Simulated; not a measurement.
# NiS (Millerite) (R3m): a series of runs

One crystal, NiS (Millerite), is run at these levels: PBEsol; tasks: single point.

Program: an electronic-structure code. These are calculated values, not measurements. Logs are shortened: lines on timing, memory, paths and dates and some standing lists are left out, and cuts for length are marked.

**1. The structure**

It takes space group R3m (No. 160, trigonal). The conventional cell has a = 9.619 Å, b = 9.619 Å, c = 3.150 Å, α = 90.00°, β = 90.00°, γ = 120.00°. Ni (site symmetry m) has 5 S at 2.26 to 2.38 Å and 2 Ni at 2.53 Å as nearest neighbours. S (site symmetry m) has 5 Ni at 2.26 to 2.38 Å as nearest neighbours.

**2. Single point, PBEsol, collinear spin, ferromagnetic start**

Input file input.yaml:

```yaml
crystal:
  lattice:
    - [4.8095, 2.7767661197, 1.0499666667]
    - [-4.8095, 2.7767661197, 1.0499666667]
    - [0.0, -5.5535322393, 1.0499666667]
  atoms:
    - { symbol: Ni, position: [0.26362, 0.00019, 0.00019], spin: 2.5 }
    - { symbol: Ni, position: [0.00019, 0.00019, 0.26362], spin: 2.5 }
    - { symbol: Ni, position: [0.00019, 0.26362, 0.00019], spin: 2.5 }
    - { symbol: S, position: [0.3916, 0.7288, 0.7288] }
    - { symbol: S, position: [0.7288, 0.7288, 0.3916] }
    - { symbol: S, position: [0.7288, 0.3916, 0.7288] }
hamiltonian:
  xc: pbesol
  pseudopotentials: { kind: paw }
magnetization:
  spin_polarized: true
kpoints:
  mp_grid: { grid: [9, 9, 9] }
scf:
  occupations: { method: fermi_dirac, width: 0.05 }
output:
  forces: true
  stress: true
  eigenvalues: true
```

Potentials or basis: built-in PAW.

The run is started by

```bash
> dft run input.yaml --threads 2 --pin off --max-ram 5632MiB --backend cpu --events-out ev --progress --plain --runs-dir out
```

Log:

```text
Warning: where an SCF of this run starts from atoms to list the orders of its open shells, Ni (sites 0, 1, 2, from 0) starts with 2.00 μB on its 3d shell, in the place of the 2.50 μB that the deck gives it: its open shells can hold no more by Hund's first rule. To start from spheres of the given moment, type scf.initial_density.shell_occupations: []
Warning: RAYON_NUM_THREADS=2 ignored (pool sized by the plan → 2); use --threads N
Engine: dft, x86_64-unknown-linux-gnu
Pseudopotentials: kind: paw
Pseudopotential: Ni, paw, valence charge 18, recommended cutoff 420 eV (normal), Ni.paw
Pseudopotential: S, paw, valence charge 6, recommended cutoff 420 eV (normal), S.paw
Functional definition: PBEsol
  exchange = pbesol_x
  correlation = pbesol_c
Crystal: 6 atoms, lattice volume = 84.133 Å³
Basis set: ecut = 420 eV, 1659 PW (Γ), exchange–correlation on 80×80×80 points (8 copies of the dense FFT grid, shifted against one another)
Bands: 48, of which v1, the nominal top of the filled ones, is band 36 counted from 1 (35 counted from 0)
Symmetry: 6 space group operations
Space group: R3m (ITA 160), of the structure as read, at distance tolerance 4.4e-5 Å
Magnetic group: BNS 160.65 (UNI 1295), of the structure as read, at distance tolerance 4.4e-5 Å
k-points: 85 of 729 (time reversal used)
Non-local potential: Ni, projectors of the file, l = 0: 3, l = 1: 2, l = 2: 3, l = 3: 1
Non-local potential: S, projectors of the file, l = 0: 2, l = 1: 2, l = 2: 2
PAW form: soft (Blöchl's): semilocal exchange-correlation on the pseudo side does not see the compensation charge
PAW frozen core: Ni, regenerated for the run's functional, and the local potential with it (the file was generated under x = pbe(κ = 0.804, μ = 0.2195149727645171), c = pbe(β = 0.06672455060314922))
PAW frozen core: S, regenerated for the run's functional, and the local potential with it (the file was generated under x = pbe(κ = 0.804, μ = 0.2195149727645171), c = pbe(β = 0.06672455060314922))
PAW one-centre angular grid: Ni, 590 points (default); XC on 64 Gauss nodes
PAW one-centre angular grid: S, 110 points (default); XC on 64 Gauss nodes
Initial density: superposition of atomic densities (chi_scale 0.1, normalization cell)
Starting moments: Σ|m| = 7.5 μB on 3 of 6 sites
Initial wavefunctions: pseudopotential atomic-orbital guess
Functional: x = pbesol(κ = 0.804, μ = 0.12345679012345678), c = pbesol(β = 0.046)
iter 1 solved again at ethr=1.27e-3 eV; its pass at ethr=3.10e-3 eV (dr2=9.12e-1 eV) is discarded
SCF iter   1: F=—  HF=-20069.396270 eV  |F-HF|=—  |Δ(HF+E_count)|=         —  Δρ=1.59e-1 (↑1.59e-1 ↓1.44e-1)  dr2=9.34e-1  dr2_m=1.73e1  M=0.712 μB ∫|m|=0.970 μB  β_m=0.30  ethr=1.27e-3  ⟨swp⟩=1.4  Hψ=42556  notcnv=0
Mixer restart at iter 1: flushing history
preconditioner: auto → Kerker (q_TF=auto, 2.658 Å⁻¹)  [metal: Δε(μ)=0.017 eV  Ē_g=9.477 eV  σ=0.050 eV  W_gap=0.08  n_scr=30 (ndim 8)  ℏωp=28.0 eV  f_vac=0.000  D(μ)=3.43/eV (n_scr^D=30)]
spin=Collinear: Kerker preconditioning applied to the charge; magnetization (m = ρ↑ − ρ↓) channel mixes plain (no charge-response kernel on spin).
SCF iter   2: F=—  HF=-20069.619781 eV  |F-HF|=—  |Δ(HF+E_count)|=   2.24e-1  Δρ=1.27e-1 (↑1.01e-1 ↓1.27e-1)  dr2=1.18e0  dr2_m=9.79e0  M=0.523 μB ∫|m|=0.715 μB  β_m=0.65  ethr=1.27e-3  ⟨swp⟩=2.0  Hψ=10599  notcnv=0
SCF iter   3: F=—  HF=-20074.730142 eV  |F-HF|=—  |Δ(HF+E_count)|=    5.11e0  Δρ=7.40e-2 (↑7.40e-2 ↓4.75e-2)  dr2=6.03e0  dr2_m=1.46e-1  M=0.094 μB ∫|m|=0.148 μB  β_m=0.52  ethr=1.27e-3  ⟨swp⟩=4.4  Hψ=21102  notcnv=0  defer=284
SCF iter   4: F=—  HF=-20072.409033 eV  |F-HF|=—  |Δ(HF+E_count)|=    2.32e0  Δρ=1.09e-2 (↑1.08e-2 ↓1.09e-2)  dr2=5.47e-1  dr2_m=2.09e-3  M=0.020 μB ∫|m|=0.053 μB  β_m=0.61  ethr=1.27e-3  ⟨swp⟩=3.0  Hψ=18415  notcnv=0  defer=550
SCF iter   5: F=—  HF=-20072.286119 eV  |F-HF|=—  |Δ(HF+E_count)|=   1.23e-1  Δρ=4.48e-3 (↑4.48e-3 ↓2.43e-3)  dr2=3.46e-2  dr2_m=1.69e-3  M=0.013 μB ∫|m|=0.024 μB  β_m=0.81  ethr=7.59e-4  ⟨swp⟩=2.0  Hψ=10866  notcnv=0  defer=551
SCF iter   6: F=—  HF=-20072.295531 eV  |F-HF|=—  |Δ(HF+E_count)|=   9.41e-3  Δρ=4.53e-3 (↑4.53e-3 ↓4.07e-3)  dr2=3.88e-2  dr2_m=4.79e-5  M=0.003 μB ∫|m|=0.006 μB  β_m=0.81  ethr=4.81e-5  ⟨swp⟩=2.0  Hψ=10607  notcnv=0  defer=551
SCF iter   7: F=—  HF=-20072.293956 eV  |F-HF|=—  |Δ(HF+E_count)|=   1.57e-3  Δρ=5.57e-4 (↑4.86e-4 ↓5.57e-4)  dr2=1.50e-3  dr2_m=2.07e-6  M=0.001 μB ∫|m|=0.001 μB  β_m=0.90  ethr=4.81e-5  ⟨swp⟩=2.0  Hψ=12204  notcnv=0  defer=551
SCF iter   8: F=—  HF=-20072.293911 eV  |F-HF|=—  |Δ(HF+E_count)|=   4.47e-5  Δρ=1.89e-4 (↑1.89e-4 ↓1.32e-4)  dr2=1.33e-4  dr2_m=1.40e-6  M=-0.000 μB ∫|m|=0.000 μB  β_m=0.95  ethr=2.08e-6  ⟨swp⟩=2.4  Hψ=11637  notcnv=0  defer=551
SCF iter   9: F=—  HF=-20072.293906 eV  |F-HF|=—  |Δ(HF+E_count)|=   4.81e-6  Δρ=3.67e-5 (↑2.67e-5 ↓3.67e-5)  dr2=4.40e-6  dr2_m=7.85e-8  M=-0.000 μB ∫|m|=0.000 μB  β_m=0.98  ethr=1.85e-7  ⟨swp⟩=2.4  Hψ=11911  notcnv=0  defer=551
SCF iter  10: F=—  HF=-20072.293907 eV  |F-HF|=—  |Δ(HF+E_count)|=   4.07e-8  Δρ=1.40e-5 (↑1.15e-5 ↓1.40e-5)  dr2=5.00e-7  dr2_m=1.80e-9  M=0.000 μB ∫|m|=0.000 μB  β_m=0.99  ethr=6.11e-9  ⟨swp⟩=2.2  Hψ=11515  notcnv=0  defer=551
SCF iter  11: F=—  HF=-20072.293907 eV  |F-HF|=—  |Δ(HF+E_count)|=   6.23e-9  Δρ=3.93e-6 (↑2.40e-6 ↓3.93e-6)  dr2=2.72e-8  dr2_m=6.89e-10  M=0.000 μB ∫|m|=0.000 μB  β_m=0.99  ethr=6.95e-10  ⟨swp⟩=2.5  Hψ=14042  notcnv=0  defer=551
SCF iter  12: F=-20072.293907 eV  HF=-20072.293907 eV  |F-HF|=7.61e-9  |Δ(HF+E_count)|=   2.04e-9  Δρ=1.83e-6 (↑1.83e-6 ↓1.69e-6)  dr2=8.81e-9  dr2_m=5.68e-12  M=0.000 μB ∫|m|=0.000 μB  ethr=3.78e-11  ⟨swp⟩=7.6  Hψ=30628  notcnv=0
SCF 1 converged in 12 iterations: F = -20072.293907 eV  dr2 = 8.81e-9
WARN: the starting moments were not kept: the SCF closed with an absolute magnetisation of 4.0e-6 μB, where they sum to 7.5 μB in size (3 sites). That is at most 0.1 of that sum. Measured as dr2_m measures the in/out step, that magnetisation stands 7.0e-12 eV from none, at or under the dr2_threshold of 1.0e-7 eV: it is no larger than a step whose dr2_m would equal this threshold. The system may hold no moment; this SCF shows only that its start led to no more than that. To try another start: raise the starting moments (crystal.atoms[].spin, magnetization.per_species, magnetization.initial_magnetization, or on a non-collinear deck that types none of these the spinor_matrix: blocks that start its atoms; where the total moment is fixed, keep their sum and leave initial_magnetization as it is; typed ones take the place of any that the run laid by itself, positive ones on a crystal's lanthanoids without a Hubbard term where scf.initial_density.shell_occupations: [] is typed) or, if the notice of its spin-set hold's release reads "site moments contracting" or "site moments show no strong build", lengthen the hold (scf.mixing.spin_hold: { on: { confirm: 4 } }). Each may lead to a state that holds a moment. A second SCF, from the converged charge density, with the starting moments and any scf.initial_density.shell_occupations laid on it anew, would have followed, and was not run: the deck does not ask for one (magnetization.retry_lost_moments is false, the default). To let it run, set magnetization.retry_lost_moments: true and run the deck again, where that key's refused combinations let it; where memory then withholds it, that run's warning says so.
SCF converged after 12 iterations
Magnetization: 0.0000 μB (36.0000 up, 36.0000 down)
Absolute magnetization: 0.0000 μB (∫|ρ↑−ρ↓|, with the PAW one-centre terms)
Spin contamination: 0.0000 ħ² per cell (⟨S²⟩ above its minimum at these occupations)
Per-site moments (μB) at R_I (Å): [(7.722343381938369e-7, 0.9323619080954271), (7.722343381531315e-7, 0.932361908095427), (7.722343379837995e-7, 0.9323619080954271), (2.2770398961673424e-7, 0.9323619080954271), (2.2770398953575175e-7, 0.932361908095427), (2.277039893756211e-7, 0.9323619080954271)]
Free energy (F): -20072.293907 eV
Harris-Foulkes:  -20072.293907 eV  (|F-HF|=7.61e-9)
Internal energy: -20072.266633 eV  (E = F + TS)
E sigma→0 (E₀):  -20072.280270 eV
Entropy (-TS):   -0.027274 eV (-4.546 meV/atom)
Fermi energy:    12.157984 eV
--- Per-component energies (eV) ---
  E_band       = -1107.817236
  E_kinetic    = 1169.023499
  E_local      = -14222.975990  (includes V_loc(G=0)·N_el)
  E_nonlocal   = 2003.893683
  E_hartree    = 6064.174476
  E_xc         = -541.001809
  E_vxc        = -589.292908  (∫ρ·V_xc dr)
  E_paw        = -6543.639448  (= ΣΔE_a)
  E_vpaw       = -1596.829548  (= ΣTr[D̂ρ^β])
  E_aug_tail   = 0.001346  (compensation charges beyond the density's cutoff)
  E_ewald      = -8002.520106
  E_core_change = 0.777714  (= ΣΔE_core)
  E_smearing   = -0.027274  (= −TS)
  E_closure    = 0.000000  (closes the sum)
  Σ components = -20072.293907   (vs F -20072.293907, Δ=0.00e0)
--- Forces (eV/Å), atoms counted from 1 ---
  atom   1  Ni    -0.03958702    -0.02285557    -0.00878731
  atom   2  Ni     0.00000000     0.04571115    -0.00878731
  atom   3  Ni     0.03958702    -0.02285557    -0.00878731
  atom   4  S      0.15251298     0.08805341     0.00878033
  atom   5  S     -0.00000000    -0.17610682     0.00878033
  atom   6  S     -0.15251298     0.08805341     0.00878033
  max |Σ_I F_I| component: 2.09e-5 eV/Å
--- Stress (GPa, compression-positive) ---
       -7.950670       0.000000      -0.000000
        0.000000      -7.950670       0.000000
       -0.000000       0.000000      -7.862326
  P = ⅓ Tr σ = -7.9212 GPa (-79.212 kbar)
--- Band table (eV; the first three rows and the last of 170) ---
  k-point 0 ↑: bands = ["-91.1006", "-91.0937", "-91.0937", "-51.7337", "-51.7337", "-51.7081", "-51.6914", "-51.6844", "-51.6844", "-51.5761", "-51.5176", "-51.5176", "-3.4458", "-1.4023", "-1.4023", "5.7067", "5.7067", "5.7128", "6.7251", "8.1374", "8.1374", "8.3423", "8.3423", "8.5872", "8.8458", "9.7002", "9.9840", "9.9840", "9.9962", "10.4027", "10.4027", "10.6417", "10.6417", "11.2567", "11.9969", "12.9141", "12.9141", "13.0548", "13.0548", "15.9500", "18.6261", "18.6261", "19.5723", "20.4176", "20.4176", "20.6590", "21.2154", "21.2154"]
  k-point 1 ↑: bands = ["-91.1006", "-91.0937", "-91.0937", "-51.7336", "-51.7336", "-51.7080", "-51.6923", "-51.6852", "-51.6852", "-51.5760", "-51.5175", "-51.5175", "-3.2957", "-1.3491", "-1.3372", "5.5833", "5.7830", "6.0815", "6.8740", "7.8475", "7.8667", "8.1948", "8.3033", "8.3582", "8.8724", "9.6972", "9.9995", "10.0735", "10.1208", "10.3590", "10.3597", "10.6362", "10.6710", "11.3312", "11.6177", "12.2326", "12.2624", "13.2397", "13.2745", "16.7177", "18.7741", "19.2406", "19.3458", "19.9296", "20.1103", "20.7880", "21.2005", "21.2802"]
  k-point 2 ↑: bands = ["-91.1004", "-91.0936", "-91.0936", "-51.7334", "-51.7333", "-51.7078", "-51.6946", "-51.6874", "-51.6874", "-51.5758", "-51.5174", "-51.5174", "-2.8704", "-1.2090", "-1.1608", "5.6482", "6.0100", "6.5481", "7.0842", "7.1300", "7.2573", "7.3517", "8.1336", "8.3554", "9.0022", "9.7611", "10.0465", "10.1256", "10.1823", "10.3587", "10.4096", "10.6419", "10.7499", "11.1429", "11.4509", "11.6364", "11.6507", "13.1936", "13.3049", "17.1085", "17.9152", "17.9327", "18.7417", "20.4395", "20.8826", "21.1769", "21.3022", "21.9038"]
  k-point 84 ↓: bands = ["-91.1002", "-91.0934", "-91.0934", "-51.7330", "-51.7330", "-51.7071", "-51.6989", "-51.6915", "-51.6915", "-51.5754", "-51.5172", "-51.5172", "-1.2975", "-1.1507", "-1.1068", "4.9595", "5.4783", "5.5193", "6.4992", "7.1308", "7.2455", "7.9462", "8.0055", "8.1856", "9.4589", "9.7987", "9.9196", "9.9474", "10.2934", "10.2953", "10.6378", "10.6985", "10.7086", "10.8235", "11.3857", "11.5134", "12.4588", "12.6331", "13.4809", "15.6619", "17.0174", "17.0917", "18.7286", "18.7335", "19.2010", "19.8178", "20.0376", "20.3960"]
```

It took 24 s on 2 threads of Intel Xeon 6975P-C (Granite Rapids), shared host; peak memory 0.75 GiB.

Results:

```
Free energy            : -20072.2939 eV
Pressure               : -7.9 GPa
Largest force          : 0.176 eV/Å
Band gap on the k mesh : none (metal or under the smearing width)
Net moment             : 0.00 μB per cell
Absolute moment        : 0.00 μB per cell
```

Forces in eV/Å, atoms in the order of the input:
```
Ni  -0.040 -0.023 -0.009
Ni   0.000  0.046 -0.009
Ni   0.040 -0.023 -0.009
S    0.153  0.088  0.009
S    0.000 -0.176  0.009
S   -0.153  0.088  0.009
```

Stress tensor (GPa, compression positive):
```
-7.95  0.00  0.00
 0.00 -7.95  0.00
 0.00  0.00 -7.86
```

Caveat: the starting moments collapsed, and a magnetic state may lie lower; the PAW data sets come from PBE, with cores solved anew for the run's functional, which leaves a small shift of forces and pressure; the starting moments weren't kept. With open d or f shells a metallic result of PBEsol can be an artefact of self-interaction; +U or a hybrid may open a gap.

**3. Single point, PBEsol, non-collinear spin, random start**

Input file input.yaml:

```yaml
crystal:
  lattice:
    - [4.8095, 2.7767661197, 1.0499666667]
    - [-4.8095, 2.7767661197, 1.0499666667]
    - [0.0, -5.5535322393, 1.0499666667]
  atoms:
    - { symbol: Ni, position: [0.26362, 0.00019, 0.00019], spin: 0.67, spin_axis: [0.501, -0.241, 0.374] }
    - { symbol: Ni, position: [0.00019, 0.00019, 0.26362], spin: 0.63, spin_axis: [-0.133, 0.557, 0.263] }
    - { symbol: Ni, position: [0.00019, 0.26362, 0.00019], spin: 1.18, spin_axis: [-0.792, 0.61, 0.627] }
    - { symbol: S, position: [0.3916, 0.7288, 0.7288] }
    - { symbol: S, position: [0.7288, 0.7288, 0.3916] }
    - { symbol: S, position: [0.7288, 0.3916, 0.7288] }
hamiltonian:
  xc: pbesol
  pseudopotentials: { kind: paw }
magnetization:
  noncollinear: true
  spin_orbit: false
kpoints:
  mp_grid: { grid: [7, 7, 7] }
scf:
  occupations: { method: fermi_dirac, width: 0.05 }
output:
  forces: true
  stress: true
  eigenvalues: true
  write_density: true
  write_potential: true
  elf: true
  volumetric_format: npy
```

Potentials or basis: built-in PAW.

The run is started by

```bash
> dft run input.yaml --threads 2 --pin off --max-ram 5632MiB --backend cpu --events-out ev --progress --plain --runs-dir out
```

Wall time 4.9 min (2 threads of Intel Xeon 6975P-C (Granite Rapids), shared host); peak memory 3.4 GiB.

Results (log left out):

```
Free energy            : -20072.2821 eV
Pressure               : -7.9 GPa
Largest force          : 0.150 eV/Å
Band gap on the k mesh : none (metal or under the smearing width)
Net moment             : 0.00 μB per cell
Absolute moment        : 0.00 μB per cell
```

Forces in eV/Å, atoms in the order of the input:
```
Ni  -0.038 -0.022 -0.008
Ni   0.000  0.044 -0.008
Ni   0.038 -0.022 -0.008
S    0.130  0.075  0.008
S    0.000 -0.150  0.008
S   -0.130  0.075  0.008
```

Stress tensor (GPa, compression positive):
```
-8.05  0.00  0.00
 0.00 -8.05  0.00
 0.00  0.00 -7.48
```

Levels at points of the mesh, in eV from the Fermi level:
| k point | band 70 | band 71 | band 72 | band 73 | band 74 | band 75 |
| --- | --- | --- | --- | --- | --- | --- |
| (0.00, 0.00, 0.00) | -0.16 | 0.75 | 0.75 | 0.75 | 0.75 | 0.89 |

Moments on the atoms (μB; x, y, z):
```
Ni  0.00 0.00 0.00
Ni  0.00 0.00 0.00
Ni  0.00 0.00 0.00
S   0.00 0.00 0.00
S   0.00 0.00 0.00
S   0.00 0.00 0.00
```

Caveat: the PAW data sets come from PBE, with cores solved anew for the run's functional, which leaves a small shift of forces and pressure; the starting moments weren't kept.
